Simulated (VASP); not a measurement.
# HgTe: energy along a vibration (SMASS = -2)

HgTe, R3m (no. 160), 2 atoms in the cell. PBE, energy along a line of displacements; PAW potentials Hg, Te (PBE set).

Space group without the displacement: Fm-3m (no. 225); Mode: optical mode at Gamma along [111]; Step along the mode (Å): 0.01.

## Input

INCAR:
```
SYSTEM = HgTe
GGA = PE ; PREC = Accurate
ENCUT = 360 ; EDIFF = 1E-7
ALGO = Normal ; LREAL = .False.
LASPH = .True. ; ISMEAR = 0
SIGMA = 0.03 ; ISYM = 0
LWAVE = .False. ; LCHARG = .False.
IBRION = 0 ; SMASS = -2
POTIM = 1 ; NSW = 9
NELMIN = 4 ; IWAVPR = 11
KPAR = 2
```

KPOINTS:
```
Automatic mesh
0
Gamma
  7 7 7
  0 0 0
```

POSCAR:
```
HgTe
1.0
    0.0000000000      3.1800000000      3.1800000000
    3.1800000000      0.0000000000      3.1800000000
    3.1800000000      3.1800000000      0.0000000000
Hg Te
1 1
Direct
   -0.0014117732     -0.0014117732     -0.0014117732
    0.5022193606      0.5022193606      0.5022193606

    0.0022447194   0.0022447194   0.0022447194
   -0.0035287833  -0.0035287833  -0.0035287833
```

Commands:
```
cat potpaw_PBE.64/Hg/POTCAR potpaw_PBE.64/Te/POTCAR > POTCAR
mpirun -np 2 vasp_std > vasp.out
```

## Result

- Harmonic frequency (THz, negative if unstable): 1.45
- Force constant (eV/Å²): 0.67
- Cubic term (eV/Å³): 0.0
- Quartic term (eV/Å⁴): 0

Energy along the mode:

| Displacement (Å) | Energy (meV) |
|---|---|
| -0.040 | 0.533 |
| -0.030 | 0.300 |
| -0.020 | 0.133 |
| -0.010 | 0.033 |
| 0.000 | 0.000 |
| 0.010 | 0.033 |
| 0.020 | 0.133 |
| 0.030 | 0.300 |
| 0.040 | 0.533 |

OSZICAR:
```
N       E                     dE             d eps       ncg     rms          rms(c)
DAV:   1     0.843530115808E+02    0.84353E+02   -0.66885E+03  4528   0.893E+02
DAV:   2    -0.299071159073E+00   -0.84652E+02   -0.80461E+02  5032   0.233E+02
DAV:   3    -0.343311168637E+01   -0.31340E+01   -0.31122E+01  5387   0.471E+01
DAV:   4    -0.345947741682E+01   -0.26366E-01   -0.26356E-01  6069   0.392E+00
DAV:   5    -0.345959155564E+01   -0.11414E-03   -0.11414E-03  5272   0.194E-01    0.520E+00
DAV:   6    -0.328127903572E+01    0.17831E+00   -0.46509E-01  4817   0.857E+00    0.431E+00
DAV:   7    -0.327789899478E+01    0.33800E-02   -0.62387E-02  4832   0.188E+00    0.181E+00
DAV:   8    -0.327742048313E+01    0.47851E-03   -0.47657E-03  4687   0.877E-01    0.368E-01
DAV:   9    -0.327742280659E+01   -0.23235E-05   -0.68129E-04  5262   0.258E-01    0.447E-02
DAV:  10    -0.327744314178E+01   -0.20335E-04   -0.49434E-05  4821   0.703E-02    0.298E-02
DAV:  11    -0.327745095038E+01   -0.78086E-05   -0.12081E-05  4592   0.276E-02    0.116E-02
DAV:  12    -0.327745082411E+01    0.12626E-06   -0.11430E-06  4867   0.825E-03    0.470E-03
[... left out ...]
      8 T=  3127. E= -.28735331E+01 F= -.32776839E+01 E0= -.32774481E+01  EK= 0.40415E+00 SP= 0.00E+00 SK= 0.00E+00
[... last step whole ...]
       N       E                     dE             d eps       ncg     rms          rms(c)
DAV:   1    -0.327736791241E+01    0.31599E-03   -0.14660E-01  4507   0.268E+00    0.481E-02
DAV:   2    -0.327744972626E+01   -0.81814E-04   -0.85398E-04  5032   0.229E-01    0.689E-03
DAV:   3    -0.327745031989E+01   -0.59362E-06   -0.50689E-06  4967   0.194E-02    0.562E-03
DAV:   4    -0.327745062399E+01   -0.30411E-06   -0.56930E-07  4873   0.612E-03    0.959E-04
DAV:   5    -0.327745064478E+01   -0.20789E-07   -0.39541E-08  2501   0.122E-03
      9 T=  3127. E= -.28732999E+01 F= -.32774506E+01 E0= -.32772148E+01  EK= 0.40415E+00 SP= 0.00E+00 SK= 0.00E+00
```

VASP 6.6.1 took 104 s on 2 cores (Intel Xeon Platinum 8375C @ 2.90GHz (Ice Lake)), a shared host.
